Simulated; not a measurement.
input.yaml

```yaml
crystal:
  lattice:
    - [1.4006706738, 0.8096842805, 4.5554570669]
    - [-1.3964324687, 0.802499368, 4.5554292184]
    - [-0.0041032142, -1.619068185, 4.5566731355]
  atoms:
    - { symbol: Ir, position: [0.0214020985, -0.0282953752, -0.0090255732] }
    - { symbol: Pt, position: [0.4785979015, 0.5282953752, 0.5090255732] }
basis:
  ecutwfc: 420
kpoints:
  mp_grid: { grid: [16, 16, 16] }
hamiltonian:
  xc: pbe
scf:
  occupations: { method: gaussian, width: 0.1 }
output:
  forces: true
  stress: true
  eigenvalues: true
```

It can be run as
```bash
dft run input.yaml --threads 1 --pin off --backend cpu --events-out ev --progress --plain --runs-dir out  # memory cap (--max-ram) not shown
```

Method: DFT PBE, scalar-relativistic, plane waves, PAW.

From the run's log, abridged:

```
Pseudopotentials: kind: paw
Pseudopotential: Ir, paw, valence charge 17, recommended cutoff 420 eV (normal)
Pseudopotential: Pt, paw, valence charge 18, recommended cutoff 420 eV (normal)
Functional definition: PBE
Crystal: 2 atoms, lattice volume = 30.904 Å³
Basis set: ecut = 420 eV, 609 PW (Γ), FFT grids on a1−a2, a2−a3, a2, exchange–correlation on 40×40×72 points (8 copies of the dense FFT grid, shifted against one another)
Bands: 22, of which v1, the nominal top of the filled ones, is band 18 counted from 1 (17 counted from 0)
Symmetry: 1 space group operations
Space group: P1 (ITA 1), of the structure as read, at distance tolerance 3.1e-5 Å
k-points: 2052 of 4096 (time reversal used)
Initial density: superposition of atomic densities (neutral atoms: chi_scale 0, normalization atom), corrected by the library's trained network
Initial wavefunctions: pseudopotential atomic-orbital guess
Functional: x = pbe(κ = 0.804, μ = 0.21951497), c = pbe(β = 0.06672455)
SCF iter   1: F=—  HF=-24457.980975 eV  |F-HF|=—  |Δ(HF+E_count)|=         —  Δρ=6.49e-3  dr2=1.03e-2  ethr=1.77e-3  ⟨swp⟩=5.0  Hψ=173591  notcnv=0
the mixing steps aren't corrected for partly filled atomic shells, since the memory limit or a GPU had no room for it. The iterations and, of several solutions, the one reached can differ
SCF iter   2: F=—  HF=-24457.982627 eV  |F-HF|=—  |Δ(HF+E_count)|=   1.65e-3  Δρ=3.64e-3  dr2=1.56e-3  ethr=2.94e-5  ⟨swp⟩=2.2  Hψ=72896  notcnv=0
SCF iter   3: F=—  HF=-24457.982859 eV  |F-HF|=—  |Δ(HF+E_count)|=   2.32e-4  Δρ=1.74e-3  dr2=7.95e-4  ethr=4.46e-6  ⟨swp⟩=2.0  Hψ=64029  notcnv=0
SCF iter   4: F=—  HF=-24457.982902 eV  |F-HF|=—  |Δ(HF+E_count)|=   4.32e-5  Δρ=2.73e-4  dr2=2.50e-5  ethr=2.27e-6  ⟨swp⟩=1.4  Hψ=52395  notcnv=0
SCF iter   5: F=—  HF=-24457.982896 eV  |F-HF|=—  |Δ(HF+E_count)|=   5.94e-6  Δρ=7.96e-5  dr2=3.81e-6  ethr=7.16e-8  ⟨swp⟩=2.2  Hψ=62844  notcnv=0
SCF iter   6: F=—  HF=-24457.982896 eV  |F-HF|=—  |Δ(HF+E_count)|=   2.12e-7  Δρ=1.96e-5  dr2=1.50e-7  ethr=1.09e-8  ⟨swp⟩=1.0  Hψ=44747  notcnv=0
SCF iter   7: F=-24457.982896 eV  HF=-24457.982896 eV  |F-HF|=2.22e-9  |Δ(HF+E_count)|=   6.60e-9  Δρ=3.62e-6  dr2=4.70e-9  ethr=2.86e-10  ⟨swp⟩=4.7  Hψ=152045  notcnv=0
SCF 1 converged in 7 iterations: F = -24457.982896 eV  dr2 = 4.70e-9
SCF converged after 7 iterations
Free energy (F): -24457.982896 eV
Harris-Foulkes:  -24457.982896 eV  (|F-HF|=2.22e-9)
Internal energy: -24457.967952 eV  (E = F + TS)
E sigma→0 (E₀):  -24457.975424 eV
Entropy (-TS):   -0.014944 eV (-7.472 meV/atom)
Fermi energy:    22.949973 eV
--- Per-component energies (eV) ---
  E_band       = -262.892140
  E_kinetic    = 1258.398702
  E_local      = -2698.561685  (includes V_loc(G=0)·N_el)
  E_nonlocal   = 272.217440
  E_hartree    = 1013.413300
  E_xc         = -528.862634
  E_vxc        = -601.736135  (∫ρ·V_xc dr)
  E_paw        = -18677.154805  (= ΣΔE_a)
  E_vpaw       = -520.036917  (= ΣTr[D̂ρ^β])
  E_aug_tail   = 0.000263  (compensation charges beyond the density's cutoff)
  E_ewald      = -5097.418534
  E_smearing   = -0.014944  (= −TS)
--- Forces (eV/Å), atoms counted from 1 ---
  atom   1  Ir    -0.53129657    -0.10558921     1.69911948
  atom   2  Pt     0.53130048     0.10558970    -1.69911387
--- Stress (GPa, compression-positive) ---
       -3.681867       0.786514      -2.795884
        0.786514      -4.543288      -1.082654
       -2.795885      -1.082654      -2.024572
  P = ⅓ Tr σ = -3.4166 GPa (-34.166 kbar)
--- Band table (eV; the first three rows and the last of 2052) ---
  k-point 0: bands = ["-75.8014", "-69.4904", "-30.1477", "-29.8179", "-29.8021", "-26.3396", "-26.1498", "-26.1225", "12.7652", "15.6667", "18.9896", "19.0674", "19.2805", "19.3910", "19.4794", "21.3968", "21.6135", "22.5078", "23.2900", "23.4068", "28.7643", "36.6938"]
  k-point 1: bands = ["-75.8007", "-69.4893", "-30.1456", "-29.8277", "-29.8080", "-26.3382", "-26.1620", "-26.1312", "12.9084", "15.7908", "18.9255", "19.1205", "19.2518", "19.3826", "19.5597", "21.3301", "21.5669", "21.8202", "23.2847", "24.2266", "28.7678", "36.9300"]
  k-point 2: bands = ["-75.7986", "-69.4862", "-30.1396", "-29.8610", "-29.8191", "-26.3345", "-26.2049", "-26.1475", "13.3259", "16.1413", "18.6897", "18.9864", "19.3320", "19.5954", "19.7552", "20.7689", "21.2662", "21.6496", "23.1673", "25.4231", "28.8374", "37.4534"]
  k-point 2051: bands = ["-75.8014", "-69.4905", "-30.1338", "-29.8178", "-29.8019", "-26.3606", "-26.1502", "-26.1229", "14.5481", "15.0715", "18.4430", "19.1122", "19.3099", "19.5722", "19.9227", "20.0773", "20.9155", "21.3549", "22.2984", "22.5679", "34.8666", "37.1666"]
```

Self-consistency was reached.

Spin–orbit coupling is left out, which can shift energies with elements as heavy as these.

Timing: the PBE single point behind this (2 atoms in its input) took 47 s (wall time) on one thread (processor not recorded). The program was a development build.
